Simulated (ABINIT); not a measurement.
Crystal: CrN.

```xyz
2
Lattice="0.0000 2.1999 2.1999 2.1999 0.0000 2.1999 2.1999 2.1999 0.0000" Properties=species:S:1:pos:R:3 pbc="T T T"
Cr    3.2998    3.2998    3.2998
N     0.0000    0.0000    0.0000
```

The cell comes from a database or a generator and needn't be the stable form of this composition.

- Program: ABINIT 10.8.3 (patched build)
- Task: relaxation of cell and atoms
- Functional: PBEsol
- Potentials or basis: PseudoDojo NC SR PBEsol v0.4.1 standard
- Cutoff: 1279 eV
- k mesh: 8 × 8 × 8
- Occupations: fermi-dirac, width 0.05 eV
- Spin: collinear spin, ferromagnetic start
- Starting moments: [3.0, 0.0] μB

At the start: pressure -7.9 GPa; volume 10.65 Å³/atom.

Task: Where does the relaxation end?

Result: Over 4 steps the energy falls by 10.3 meV/atom and the volume is 10.21 Å³/atom (-4.1 %); space group F-43m (No. 216, to 0.05 Å); moment 1.80 μB per cell.

Step by step:
```csv
step,energy change (eV),largest force (eV/Å),pressure (GPa),volume (Å³)
1,0.0000,0.0000,-7.86,21.29
2,-0.0171,0.0000,-3.01,20.78
3,-0.0204,0.0000,-0.52,20.48
4,-0.0205,0.0000,0.00,20.42
```

Final structure:
```
CELL_PARAMETERS angstrom
0.00000 2.16952 2.16952
2.16952 0.00000 2.16952
2.16952 2.16952 0.00000
ATOMIC_POSITIONS crystal
Cr 0.75000 0.75000 0.75000
N 0.00000 0.00000 0.00000
```

Caveat: a cell with one magnetic atom can't hold antiferromagnetic order, which such compounds often take.

Time and hardware: the PBEsol cell relaxation behind this (2 atoms in its input) needed 2.3 min of wall time on 4 MPI ranks of AMD EPYC 7R43 (Zen 3). The command was `mpirun --bind-to none -np 4 abinit run.abi > log 2>&1`. The host was shared, so the time is rough.
